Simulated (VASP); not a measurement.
The system is MnBr2.

```
Mn Br
1.0
     3.82000    0.00000    0.00000
    -1.91000    3.30822    0.00000
     0.00000    0.00000   12.38000
Mn Br
2 4
Direct
  0.00000 0.00000 0.00000
  0.00000 0.00000 0.50000
  0.33333 0.66667 0.12500
  0.66667 0.33333 0.37500
  0.33333 0.66667 0.62500
  0.66667 0.33333 0.87500
```

Base run:

```yaml
Program: VASP 6.6.1
Functional: PBEsol
Potentials_or_basis: VASP PAW PBE potentials, release 64 (Mn_pv, Br)
Cutoff: 520 eV
k_mesh: 7 × 7 × 2
Occupations: gaussian, width 0.05 eV
Spin: collinear spin, antiferromagnetic start
Starting_moments: "[4.0, -4.0, 0.0, 0.0, 0.0, 0.0] μB"
Hubbard_terms: Mn d U = 4 eV
```

Its results: band gap on the k mesh 3.22 eV; pressure 0.1 GPa; net moment 0.00 μB per cell; site moments Mn +4.59, -4.59; Br +0.05, -0.05 μB; largest force 0.192 eV/Å.

Problem. The run is repeated on the same cell with these changes: spin from collinear spin, antiferromagnetic start to collinear spin, ferromagnetic start; moments at the start from [4.0, -4.0, 0.0, 0.0, 0.0, 0.0] to [4.0, 4.0, 0.0, 0.0, 0.0, 0.0]. What comes out?

Solution. Band gap on the k mesh 3.12 eV; pressure 0.1 GPa; net moment 10.00 μB per cell; site moments Mn +4.60; Br +0.05 μB; largest force 0.192 eV/Å.

Caveats: the PAW data sets were made with another functional, which shifts forces and pressure a little; an odd mesh through Γ misses points on the zone boundary, where band edges often lie; the cell's inner coordinates are idealised or old, which leaves forces on the atoms; this functional lacks dispersion, which binds the layers, so the pressure and a relaxed spacing across them are unreliable.

Time and hardware: of two timed runs behind this (PBEsol+U single point; inputs of 6 atoms), the shorter needed 2 min of wall time and the longer 2.3 min, on one MPI rank of Intel Xeon 6975P-C (Granite Rapids). Launch command: `mpirun -np 1 vasp_std > vasp.out`. The hosts were shared with other jobs, which can slow a run.
